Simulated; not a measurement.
Computed with DFT PBE+D3(BJ), scalar-relativistic, plane waves, PAW. All cells share a 420 eV cutoff and Γ-centred k meshes spaced at most about 0.3 Å⁻¹ (about 0.25 or finer for metals, 2π included). No spin polarisation.

Temperature and zero-point effects are left out.

Compare these two cells of AsP, each relaxed at this level.

A.

```
CELL_PARAMETERS angstrom
3.41842 0.00000 0.00000
-1.70921 2.96044 0.00000
0.00000 0.00000 10.33494
ATOMIC_POSITIONS crystal
P 0.33333 0.66667 0.00468
P 0.66667 0.33333 0.50468
As 0.66667 0.33333 0.13296
As 0.33333 0.66667 0.63296
```

B.

```
CELL_PARAMETERS angstrom
1.81466 1.04770 3.18479
-1.81466 1.04770 3.18479
0.00000 -2.09539 3.18479
ATOMIC_POSITIONS crystal
P 0.23072 0.23072 0.23072
As 0.76928 0.76928 0.76928
```

Question: Which would you expect to be lower, and how large is the difference?

Answer: B is lower, by 138 meV/atom. A has space group P6_3mc (No. 186), 26.1 Å³/atom and a gap of 0.70 eV on its mesh; B has space group R3m (No. 160), 18.2 Å³/atom and no gap. Counting all near atoms (for each partner element, those within 1.25 times its shortest distance or 1.15 times the sum of covalent radii, where it is the nearest in units of that sum or under 1.3; a plus sign parts groups by distance over the sum of covalent radii), A has As 3, P 3 and B has As 3+3, P 3+3. In A, P is surrounded by 3 As at 2.38 Å; As has 3 P at 2.38 Å. In B, P is surrounded by 3 As at 2.43 Å and 3 As at 2.87 Å; As has 3 P at 2.43 Å and 3 P at 2.87 Å. Origin: A, invented; B, reached from a Materials Project cell.

Kohn–Sham gaps at this level usually fall short of measured ones. Cells relaxed within their symmetry can be saddle points.
